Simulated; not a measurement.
# MgSc2S4: 33S NMR of the central transition

Cell: a computed structure from the Materials Project (it need not be an observed phase), taken as it stands.

Space group Fd-3m:1 (No. 227); a = 10.6707 Å.

| site | Wyckoff | site symmetry | x | y | z |
| --- | --- | --- | --- | --- | --- |
| Mg | 8b | -43m | 0.0000 | 0.0000 | 0.5000 |
| Sc | 16c | .-3m | 0.6250 | 0.6250 | 0.1250 |
| S | 32e | .3m | 0.3827 | 0.6173 | 0.1173 |

One atom of each set is listed; the run and its k-mesh use a cell of 14 atoms with edges of 7.55, 7.55, 7.55 Å.

The numbers come from a DFT calculation (r2SCAN, plane waves and PAW, scalar-relativistic, 500 eV cutoff, Γ-centred 5×5×5 k-points, Fermi–Dirac smearing 0.02 eV).

33S has I = 3/2 and Q = -69.40 mb (Pyykkö 2018); at 28.2 T its Larmor frequency is ν₀ = 92.3 MHz. Only the quadrupole interaction is simulated: positions count from each site's isotropic chemical shift, and J coupling is left out, as are shift anisotropy and dipolar coupling, which fast spinning averages.

**Question.** Give C_Q, η, the quadrupolar product P_Q = |C_Q|(1 + η²/3)^½, the second-order isotropic shift and the breadth of the pattern (fast magic-angle spinning) for each S site.

**Answer.** 

```tsv
site	first shell	C_Q (MHz)	η	P_Q (MHz)	δ_QIS (ppm)	breadth (kHz)
S	1 Mg at 2.45 Å, 3 Sc at 2.59 Å	-2.82	0.00	2.82	-23.4	4.63
```

δ_QIS = −(ν_Q²/30ν₀²)[I(I+1) − 3/4](1 + η²/3) × 10⁶ ppm with ν_Q = 3|C_Q|/[2I(2I−1)]; it falls as 1/B₀² in ppm, and the breadth as 1/B₀ in kHz.

An axis of threefold or higher order runs through S, so V_zz lies along it and η is zero.

Hardware: 1 thread of Arm Neoverse V2 (aarch64; 8 cores open to the job, memory cap 2.5 GiB, no GPU), a shared host with a load of 0.2 a core. Wall time 35 s, CPU time 35 s, peak memory 1.6 GiB.
